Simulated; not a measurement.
Compressing SrO₂

These are results of an electronic-structure code, DFT PBE, scalar-relativistic, plane waves, PAW, not measurements. Run with 420 eV cutoff, 10×10×10 k-mesh, Gaussian smearing of 0.02 eV, no spin polarisation.

Starting point, cell and atoms relaxed:

```
Sr O
1.0
    -1.78149    1.78149    3.40887
     1.78149   -1.78149    3.40887
     1.78149    1.78149   -3.40887
Sr O
1 2
Direct
  0.00000 0.00000 0.00000
  0.38981 0.38981 0.00000
  0.61019 0.61019 0.00000
```

Cell and atoms are relaxed at each pressure within the symmetry of the start, at zero temperature, so transitions that lower the symmetry aren't seen. The k-mesh given is that at zero pressure and may differ at others. a, b and c are the lengths of the cell vectors above. Gaps are Kohn–Sham gaps over the whole zone.

| P (GPa) | V (Å³/atom) | V/V0 | a (Å) | b (Å) | c (Å) |
| --- | --- | --- | --- | --- | --- |
| -1 | 14.66 | 1.016 | 4.271 | 4.271 | 4.271 |
| 0 | 14.43 | 1.000 | 4.239 | 4.239 | 4.239 |
| 1 | 14.23 | 0.986 | 4.213 | 4.213 | 4.213 |
| 4 | 13.72 | 0.951 | 4.151 | 4.151 | 4.151 |
| 12 | 12.75 | 0.884 | 4.038 | 4.038 | 4.038 |
| 25 | 11.71 | 0.812 | 3.921 | 3.921 | 3.921 |
| 50 | 10.48 | 0.727 | 3.778 | 3.778 | 3.778 |
| 90 | 9.32 | 0.646 | 3.636 | 3.636 | 3.636 |

Task: What bulk modulus and pressure derivative fit these points?

Result: A third-order Birch–Murnaghan fit gives B0 = 74 GPa and B0' = 4.7.

Task: What does pressure do to the gap?

Result: The gaps are 2.96 eV at -1 GPa, 2.99 eV at 0 GPa, 3.01 eV at 1 GPa, 3.00 eV at 4 GPa, 2.91 eV at 12 GPa, 2.80 eV at 25 GPa, 2.59 eV at 50 GPa, 2.29 eV at 90 GPa.

Run times: 16 of the runs behind this (inputs of 3 atoms) took 2.3 to 31 s of wall time each (median 8.4 s), on one thread (processor not recorded). Among them: PBE cell relaxation, 31 s. The program was a development build.
